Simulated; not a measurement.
The system is CrBr2.

```
CELL_PARAMETERS angstrom
3.74467 -1.83106 0.00000
3.74467 1.83106 0.00000
-0.72685 0.00000 6.46595
ATOMIC_POSITIONS crystal
Br 0.35423 0.35423 0.76677
Br 0.64577 0.64577 0.23323
Cr 0.00000 0.00000 0.00000
```

The cell is a database's computed one.

Base run:

* Program: an electronic-structure code
* Functional: PBE
* Potentials or basis: built-in PAW
* Cutoff: 420 eV (not typed: the program's choice for these potentials)
* k mesh: 8 × 8 × 4
* Occupations: gaussian, width 0.028 eV
* Spin: collinear spin, ferromagnetic start
* Starting moments: [0.0, 0.0, 3.0] μB

Its results: band gap on the k mesh 0.51 eV, indirect (least direct gap 0.71 eV); pressure -0.2 GPa; net moment 4.00 μB per cell; site moments Br -0.02; Cr +3.51 μB; largest force 0.137 eV/Å.

Task: The run is repeated on the same cell with these changes: functional from PBE to PBEsol; occupations from gaussian, width 0.028 eV to fermi-dirac, width 0.05 eV. What comes out?

Result: Band gap on the k mesh 0.40 eV, indirect (least direct gap 0.61 eV); pressure -2.4 GPa; net moment 4.00 μB per cell; site moments Br -0.02; Cr +3.50 μB; largest force 0.395 eV/Å.

Caveats: this functional lacks dispersion, which binds the layers, so the pressure and a relaxed spacing across them are unreliable; the PAW data sets come from PBE, with cores solved anew for the run's functional, which leaves a small shift of forces and pressure (some runs).

Wall-clock times with 3 atoms in the input: PBE single point, 17 s; PBEsol band structure, 40 s. They ran on one thread of Intel Xeon at 2.3 GHz. Launch command: `dft run input.yaml --threads 1 --pin off --max-ram 3584MiB --backend cpu --events-out ev --progress --plain --runs-dir out`. This isn't a like-for-like benchmark. The hosts were shared, so the times are rough. The program was a development build.
